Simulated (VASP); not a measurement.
# CsBr (Fm-3m) in VASP: settings compared

Aim: see how the results for CsBr move with the level of theory and the settings. Levels: PBEsol, vdW-DF-cx. Tasks: single point, electrostatic potential.

Everything below comes from runs of VASP 6.6.1. Logs are shortened: lines on timing, memory, paths and dates and some standing lists are left out, and cuts for length are marked.

**1. The structure**

Symmetry: Fm-3m, No. 225, cubic system. Conventional cell: a = 7.322 Å, b = 7.322 Å, c = 7.322 Å, α = 90.00°, β = 90.00°, γ = 90.00°. Around Cs (site symmetry m-3m) lie 6 Br at 3.66 Å. Br (site symmetry m-3m) has 6 Cs at 3.66 Å as nearest neighbours.

The cell comes from a database or a generator and needn't be the stable form of this composition.

**2. Single point, PBEsol**

run.py

```python
from ase.calculators.vasp import Vasp
from ase.dft.bandgap import bandgap
from ase.spacegroup import crystal

atoms = crystal(
    ['Cs', 'Br'],
    basis=[[0.0, 0.0, 0.0], [0.5, 0.0, 0.0]],
    spacegroup=225,
    setting=1,
    cellpar=[7.32207012, 7.32207012, 7.32207012, 90.0, 90.0, 90.0],
    primitive_cell=True,
)
calc = Vasp(
    directory='calc',
    xc='pbesol',
    pp='PBE',
    setups='recommended',
    prec='Accurate',
    encut=520,
    ediff=1e-07,
    ismear=0,
    sigma=0.02,
    lreal=False,
    lasph=True,
    nelm=80,
    algo='Normal',
    isif=2,
    lwave=False,
    lcharg=True,
    lelf=True,
    lvhar=True,
    kpts=[6, 6, 6],
    gamma=True,
    nbands=15,
)
atoms.calc = calc

print('energy (eV):', atoms.get_potential_energy())
print('free energy (eV):', atoms.get_potential_energy(force_consistent=True))
print('forces (eV/A):')
print(atoms.get_forces())
print('stress (eV/A^3, Voigt):', atoms.get_stress())
print('Fermi level (eV):', calc.get_fermi_level())
gap, top, bottom = bandgap(calc)
print('band gap (eV):', gap, 'from (spin, k, band)', top, 'to', bottom)
```

Potentials or basis: VASP PAW PBE potentials, release 64 (Cs_sv, Br).

Launch:

```sh
$ python run.py
```

Log:

```text
energy (eV): -6.35006182
free energy (eV): -6.35006182
forces (eV/A):
[[ 0. -0.  0.]
 [-0.  0. -0.]]
stress (eV/A^3, Voigt): [ 0.00340442  0.00340442  0.00340442 -0.         -0.          0.        ]
Fermi level (eV): -1.58918432
band gap (eV): 4.2056000000000004 from (spin, k, band) (0, np.int64(0), np.int64(7)) to (0, np.int64(0), np.int64(8))
```

OUTCAR:

```text
ENCUT = 520.000000
   EDIFF = 1.00e-07
   GGA = PS
   PREC = Accurate
   ISIF = 2
   ISMEAR = 0
   NELM = 80
   LASPH = .TRUE.
   LREAL = .FALSE.

 ion  position               nearest neighbor table
   1  0.000  0.000  0.000-
   2  0.500  0.500  0.500-

  LATTYP: Found a face centered cubic cell.
 ALAT       =     7.3220701200

  Lattice vectors:

 A1 = (   0.0000000000,   3.6610350600,   3.6610350600)
 A2 = (   3.6610350600,   0.0000000000,   3.6610350600)
 A3 = (   3.6610350600,   3.6610350600,   0.0000000000)

Analysis of symmetry for initial positions (statically):
=====================================================================
 Subroutine PRICEL returns:
 Original cell was already a primitive cell.

 Routine SETGRP: Setting up the symmetry group for a
 face centered cubic supercell.

 Subroutine GETGRP returns: Found 48 space group operations
 (whereof 48 operations were pure point group operations)
 out of a pool of 48 trial point group operations.

The static configuration has the point symmetry O_h .

Analysis of symmetry for dynamics (positions and initial velocities):
=====================================================================
 Subroutine PRICEL returns:
 Original cell was already a primitive cell.

 Routine SETGRP: Setting up the symmetry group for a
 face centered cubic supercell.

 Subroutine GETGRP returns: Found 48 space group operations
 (whereof 48 operations were pure point group operations)
 out of a pool of 48 trial point group operations.

The dynamic configuration has the point symmetry O_h .

 Subroutine INISYM returns: Found 48 space group operations
 (whereof 48 operations are pure point group operations),
 and found     1 'primitive' translations

----------------------------------------------------------------------------------------

                                     Primitive cell

  volume of cell :      98.1390

  direct lattice vectors                    reciprocal lattice vectors
     0.000000000  3.661035060  3.661035060    -0.136573398  0.136573398  0.136573398
     3.661035060  0.000000000  3.661035060     0.136573398 -0.136573398  0.136573398
     3.661035060  3.661035060  0.000000000     0.136573398  0.136573398 -0.136573398

  length of vectors
     5.177485434  5.177485434  5.177485434     0.236552065  0.236552065  0.236552065

  position of ions in fractional coordinates (direct lattice)
     0.000000000  0.000000000  0.000000000
     0.500000000  0.500000000  0.500000000

  ion indices of the primitive-cell ions
   primitive index   ion index
                 1           1
                 2           2

----------------------------------------------------------------------------------------

 KPOINTS: KPOINTS created by Atomic Simulation Env

Automatic generation of k-mesh.
 Grid dimensions read from file:
 generate k-points for:    6    6    6

 Generating k-lattice:

  Cartesian coordinates                     Fractional coordinates (reciprocal lattice)
    -0.022762233  0.022762233  0.022762233     0.166666667  0.000000000  0.000000000
[... 32 lines left out ...]
   k-points           NKPTS =     16   k-points in BZ     NKDIM =     16   number of bands    NBANDS=     15
   number of dos      NEDOS =    301   number of ions     NIONS =      2
   total plane-waves  NPLWV =  64000
   dimension x,y,z NGX =    40 NGY =   40 NGZ =   40
   dimension x,y,z NGXF=    80 NGYF=   80 NGZF=   80
   ions per type =               1   1
   NGX,Y,Z   is equivalent  to a cutoff of  12.84, 12.84, 12.84 a.u.
   NGXF,Y,Z  is equivalent  to a cutoff of  25.69, 25.69, 25.69 a.u.
 SYSTEM =  unknown system
   PREC   = accura    normal or accurate (medium, high low for compatibility)
   ISTART =      0    job   : 0-new  1-cont  2-samecut
   ICHARG =      2    charge: 1-file 2-atom 10-const
   ISPIN  =      1    spin polarized calculation?
   LNONCOLLINEAR =      F non collinear calculations
   LSORBIT =      F    spin-orbit coupling
   LASPH  =      T    aspherical Exc in radial PAW
   ENCUT  =  520.0 eV  38.22 Ry    6.18 a.u.   9.63  9.63  9.63*2*pi/ulx,y,z
   NELM   =     80;   NELMIN=  2; NELMDL= -5     # of ELM steps
   EDIFF  = 0.1E-06   stopping-criterion for ELM
   LREAL  =      F    real-space projection
   EDIFFG = 0.1E-05   stopping-criterion for IOM
   NSW    =      0    number of steps for IOM
   IBRION =     -1    ionic relax: 0-MD 1-quasi-New 2-CG
   NFREE  =      0    steps in history (QN), initial steepest desc. (CG)
   ISIF   =      2    stress and relaxation
   ISYM   =      2    0-nonsym 1-usesym 2-fastsym
   POTIM  = 0.5000    time-step for ionic-motion
   TEBEG  =    0.0;   TEEND  =   0.0 temperature during run
   PSTRESS=    0.0 pullay stress
   NELECT =      16.0000    total number of electrons
   NUPDOWN=      -1.0000    fix difference up-down
   EMIN   =  10.00;   EMAX   =-10.00  energy-range for DOS
   EFERMI =   0.00;   METHOD = LEGACY
   ISMEAR =     0;   SIGMA  =   0.02  broadening in eV -4-tet -1-fermi 0-gaus
   EFERMI_NEDOS =   21; number of points for ismear=-14 and -15
   IALGO  =     38    algorithm
   IMIX   =      4    mixing-type and parameters
     AMIX     =   0.40;   BMIX     =  1.00
     AMIX_MAG =   1.60;   BMIX_MAG =  1.00
  volume/ion in A,a.u.               =      49.07       331.14
  Fermi-wavevector in a.u.,A,eV,Ry     =   0.894336  1.690051 10.882453  0.799838
  Thomas-Fermi vector in A             =   2.016529
   LORBIT       =      0    0 simple, 1 ext, 2 COOP (PROOUT), +10 PAW based schemes
   GGA     = PS    functional components
   LHFCALC =     F    Hartree Fock is set to
   AEXX    =    0.0000 exact exchange contribution
   IVDW    =     0    specifies the selected vdW correction
   LEPSILON=     F    determine dielectric tensor
   LRPA    =     F    only Hartree local field effects (RPA)
 non-spin polarized calculation
 Gauss-broadening in eV      SIGMA  =   0.02
  energy-cutoff  :      520.00
  volume of cell :       98.14
 maximum number of plane-waves:      2685
 NGX is ok and might be reduce to    40
   NGX = 19   NGY = 19   NGZ = 19

 number of electron      15.9999997 magnetization

 Free energy of the ion-electron system (eV)
  ---------------------------------------------------
  ext. energy  EPLUGINS =         0.00000000
  ---------------------------------------------------
  free energy    TOTEN  =        -6.35006182 eV

  energy without entropy =       -6.35006182  energy(sigma->0) =       -6.35006182

 E-fermi :  -1.5892     XC(G=0):  -7.1521

 val. band max:       -1.6984406751   @ k =   0.0000   0.0000   0.0000
 cond. band min:       2.5071755931   @ k =   0.0000   0.0000   0.0000
 fundamental gap:      4.2056162683
 Fermi energy:        -1.5891843166

 k-point     1 :       0.0000    0.0000    0.0000
  band No.  band energies     occupation
      1     -21.0716      2.00000
      2     -13.7351      2.00000
      3      -7.8160      2.00000
      4      -7.8160      2.00000
      5      -7.8160      2.00000
      6      -1.6984      2.00000
      7      -1.6984      2.00000
      8      -1.6984      2.00000
      9       2.5072      0.00000
     10       4.7056      0.00000
     11       4.7056      0.00000
     12       4.7056      0.00000
     13       5.4602      0.00000
     14       5.4602      0.00000
[... 257 lines left out ...]
      2     -13.7389      2.00000
      3      -8.0647      2.00000
      4      -7.9770      2.00000
      5      -7.8555      2.00000
      6      -2.0185      2.00000
      7      -1.8182      2.00000
      8      -1.7731      2.00000
      9       3.9285      0.00000
     10       5.4226      0.00000
     11       5.4559      0.00000
     12       6.5159      0.00000
     13       7.1526      0.00000
     14       7.7059      0.00000
     15       8.5507      0.00000

------------------------ aborting loop because EDIFF is reached ----------------------------------------

  FORCE on cell =-STRESS in cart. coord.  units (eV):
  Direction    XX          YY          ZZ          XY          YZ          ZX
  --------------------------------------------------------------------------------------
  -------------------------------------------------------------------------------------
  Total       -0.3341058     -0.3341058     -0.3341058      0.0000000      0.0000000      0.0000000
  in kB       -5.4544751     -5.4544751     -5.4544751      0.0000000      0.0000000      0.0000000
  external PRESSURE =      -5.4544751 kB  Pullay stress =       0.0000000 kB

 VOLUME and BASIS-vectors are now :
 -----------------------------------------------------------------------------
  energy-cutoff  :      520.00
  volume of cell :       98.14
      direct lattice vectors                 reciprocal lattice vectors
     0.000000000  3.661035060  3.661035060    -0.136573398  0.136573398  0.136573398
     3.661035060  0.000000000  3.661035060     0.136573398 -0.136573398  0.136573398
     3.661035060  3.661035060  0.000000000     0.136573398  0.136573398 -0.136573398

 POSITION                                       TOTAL-FORCE (eV/Angst)
 -----------------------------------------------------------------------------------
      0.00000      0.00000      0.00000         0.000000     -0.000000      0.000000
      3.66104      3.66104      3.66104        -0.000000      0.000000     -0.000000
 -----------------------------------------------------------------------------------
    total drift:                                0.000000     -0.000000      0.000000

  FREE ENERGIE OF THE ION-ELECTRON SYSTEM (eV)
  ---------------------------------------------------
  free  energy   TOTEN  =        -6.3500618208 eV

  energy  without entropy=       -6.3500618208  energy(sigma->0) =       -6.35006182
```

INCAR:

```text
ENCUT = 520.000000
SIGMA = 0.020000
EDIFF = 1.00e-07
ALGO = Normal
GGA = PS
PREC = Accurate
ISIF = 2
ISMEAR = 0
NBANDS = 15
NELM = 80
LASPH = .TRUE.
LCHARG = .TRUE.
LELF = .TRUE.
LVHAR = .TRUE.
LWAVE = .FALSE.
LREAL = .FALSE.
```

Wall time 22 s (1 thread of AMD EPYC 9R45 (Zen 5), shared host); peak memory 0.21 GiB.

Results:

| Quantity | Value |
| --- | --- |
| Free energy | -6.3501 eV |
| Pressure | -0.5 GPa |
| Band gap on the k mesh | 4.21 eV, direct |

Caveat: the PAW data sets were made with another functional, which shifts forces and pressure a little; spin-orbit coupling is left out, which moves the levels of the heavy elements. A hybrid or GW would open this gap; PBEsol tends to underestimate it.

**3. Electrostatic potential, vdW-DF-cx**

INCAR

```
SYSTEM = CsBr
PREC = Accurate
ENCUT = 520
EDIFF = 1E-6
ISMEAR = -5
SIGMA = 0.05
LREAL = .False.
LASPH = .True.
NELM = 60
ALGO = Normal
ISIF = 2
LWAVE = .False.
LCHARG = .True.
GGA = CX
LUSE_VDW = .True.
AGGAC = 0.0
LVHAR = .True.
```

KPOINTS

```
regular mesh
0
Gamma
  6 6 6
  0 0 0
```

POSCAR

```
CsBr
1.0
    0.0000000000      3.6610350593      3.6610350593
    3.6610350593      0.0000000000      3.6610350593
    3.6610350593      3.6610350593      0.0000000000
Cs Br
1 1
Direct
    0.0000000000      0.0000000000      0.0000000000
    0.5000000000      0.5000000000      0.5000000000
```

Potentials or basis: VASP PAW PBE potentials, release 64 (Cs_sv, Br).

Launch:

```sh
$ cat potpaw_PBE.64/Cs_sv/POTCAR potpaw_PBE.64/Br/POTCAR > POTCAR
$ mpirun -np 1 vasp_std > vasp.out
```

It took 53 s on 1 thread of AMD EPYC 9R45 (Zen 5), shared host; peak memory 0.55 GiB.

The run converged. Its results:

- Free energy: -1.5633 eV
- Pressure: -0.4 GPa
- Band gap on the k mesh: 4.40 eV, direct

Levels at points of the mesh, in eV from the valence-band top:
```csv
k point,band 6,band 7,band 8,band 9,band 10,band 11
"(0.00, 0.00, 0.00)",0.00,0.00,0.00,4.40,6.49,6.49
"(0.50, 0.00, 0.00)",-0.69,-0.34,-0.34,6.79,6.98,8.18
"(0.50, 0.50, 0.00)",-0.12,-0.03,-0.03,5.15,6.68,8.13
```

Caveat: the PAW data sets were made with another functional, which shifts forces and pressure a little; spin-orbit coupling is left out, which moves the levels of the heavy elements.

**4. The reference run**

An earlier run on the cell as given: functional PBE; potentials or basis VASP PAW PBE potentials, release 64 (Cs_sv, Br); cutoff 520 eV; k mesh 6 × 6 × 6; occupations fermi-dirac, width 0.05 eV; no spin polarisation.

* Pressure: 0.3 GPa
* Band gap on the k mesh: 4.33 eV, direct

**5. The runs side by side**

| task | level | smearing | gap on the mesh (eV) | pressure (GPa) |
| --- | --- | --- | --- | --- |
| single point | PBEsol | gaussian 0.02 eV | 4.21 | -0.5 |
| electrostatic potential | vdW-DF-cx | tetrahedron | 4.40 | -0.4 |
| single point | PBE | fermi-dirac 0.05 eV | 4.33 | 0.3 |

Alike in all rows: potentials or basis VASP PAW PBE potentials, release 64 (Cs_sv, Br); no spin polarisation; cell as given; k mesh 6 × 6 × 6; cutoff (eV) 520.

On the cell as given the gap runs from 4.21 eV (PBEsol) to 4.40 eV (vdW-DF-cx). The pressure there spans -0.5 GPa (PBEsol) to 0.3 GPa (PBE); a positive pressure means that this level wants a larger cell, a negative one a smaller.

Caveats: spin-orbit coupling is left out, which moves the levels of the heavy elements; the PAW data sets were made with another functional, which shifts forces and pressure a little (some runs).

Total energies depend on the potentials used, so only differences within one code and one set of settings carry meaning.
